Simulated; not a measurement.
# B2W: response to strain

Aim: deform B2W (equal xy, yz and zx engineering shear strains of +2 %) and compute stress, forces and field gradients with LAPW and PAW.

Method: DFT LDA, scalar-relativistic.

4 further runs of the same task are left out: 4 that didn't finish. Runs told in other sessions of the task aren't counted.

## 1. The starting structure

Symmetry: P6/mmm, No. 191, hexagonal system. Conventional cell: a = 3.020 Å, b = 3.020 Å, c = 3.050 Å, α = 90.00°, β = 90.00°, γ = 120.00°. B (site symmetry -6m2) has 3 B at 1.74 Å and 6 W at 2.32 Å in its first shell of neighbours. W (site symmetry 6/mmm) has 12 B at 2.32 Å in its first shell of neighbours.

As a file:

```
CELL_PARAMETERS angstrom
3.02000 0.00000 0.00000
-1.51000 2.61540 0.00000
0.00000 0.00000 3.05000
ATOMIC_POSITIONS crystal
B 0.33333 0.66667 0.50000
B 0.66667 0.33333 0.50000
W 0.00000 0.00000 0.00000
```

Atoms are numbered in the order of the input: B1, B2, W3.

## 2. The deformed structure

Space group P6/mmm before, P-1 after.

## 3. Full-potential LAPW

The input, input.yaml:

```yaml
crystal:
  lattice:
    - [3.0200014205, 0.0302000142, 0.0302000142]
    - [-1.4838467308, 2.6002979425, 0.0110539724]
    - [0.0305, 0.0305, 3.05]
  atoms:
    - { symbol: B, position: [0.3333333333, 0.6666666667, 0.5] }
    - { symbol: B, position: [0.6666666667, 0.3333333333, 0.5] }
    - { symbol: W, position: [0.0, 0.0, 0.0] }
kpoints:
  mp_grid: { grid: [14, 14, 12] }
  band_path:
    path:
      - [0.0, 0.0, 0.0]
      - [0.0, -0.5, 0.0]
      - [0.0, 0.0, 0.5]
      - [0.0, 0.0, 0.0]
      - [-0.5, 0.0, 0.0]
      - [-0.5, 0.5, -0.5]
      - [0.0, 0.0, 0.0]
      - [-0.5, 0.0, -0.5]
      - [-0.5, 0.5, 0.0]
    npoints: 5
scf:
  occupations: { method: fermi_dirac, width: 0.05 }
hamiltonian:
  xc: lda
  pseudopotentials: { kind: all_electron, lapw: { basis_error: 0.0005 } }
output:
  forces: true
  stress: true
  eigenvalues: true
```

Run with:

```console
$ dft run input.yaml --threads 1 --pin off --max-ram 4096MiB --backend cpu --events-out ev --progress --plain --runs-dir out
```

## 4. PAW on the default files

The input, input.yaml:

```yaml
crystal:
  lattice:
    - [3.0200014205, 0.0302000142, 0.0302000142]
    - [-1.4838467308, 2.6002979425, 0.0110539724]
    - [0.0305, 0.0305, 3.05]
  atoms:
    - { symbol: B, position: [0.3333333333, 0.6666666667, 0.5] }
    - { symbol: B, position: [0.6666666667, 0.3333333333, 0.5] }
    - { symbol: W, position: [0.0, 0.0, 0.0] }
kpoints:
  mp_grid: { grid: [14, 14, 12] }
scf:
  occupations: { method: fermi_dirac, width: 0.05 }
hamiltonian:
  xc: lda
  pseudopotentials: { kind: paw }
output:
  forces: true
  stress: true
  eigenvalues: true
  efg: { contact_densities: true }
  write_density: true
  write_potential: true
  elf: true
  volumetric_format: npy
```

(Steps that only read results are left out.)

What does the calculation give? Wanted: pressure; largest shear or deviatoric stress.

The runs gave:

| quantity | value |
| --- | --- |
| pressure | LAPW 22.68, PAW 22.87 GPa |
| largest shear or deviatoric stress (LAPW) | 10.94 GPa |

The largest part of the stress beyond the pressure is 10.94 GPa in size, in the zz component; the atoms are carried along and not relaxed. No run of the undeformed cell stands beside it, so pressure and stress hold what the given cell had before the change, as far as its symmetry allows. PAW: stress within 0.24 GPa of LAPW, forces within 1 meV/Å. Spin-orbit coupling is left out, though the cell holds W; in elements this heavy it can shift bands and gaps by tenths of an eV.

Cost: of two timed runs behind this (inputs of 3 atoms), the shorter took 22 s of wall time and the longer 5.2 min, on one thread of AMD EPYC 7R43 (Zen 3). The hosts were shared with other jobs. The program was a development build.
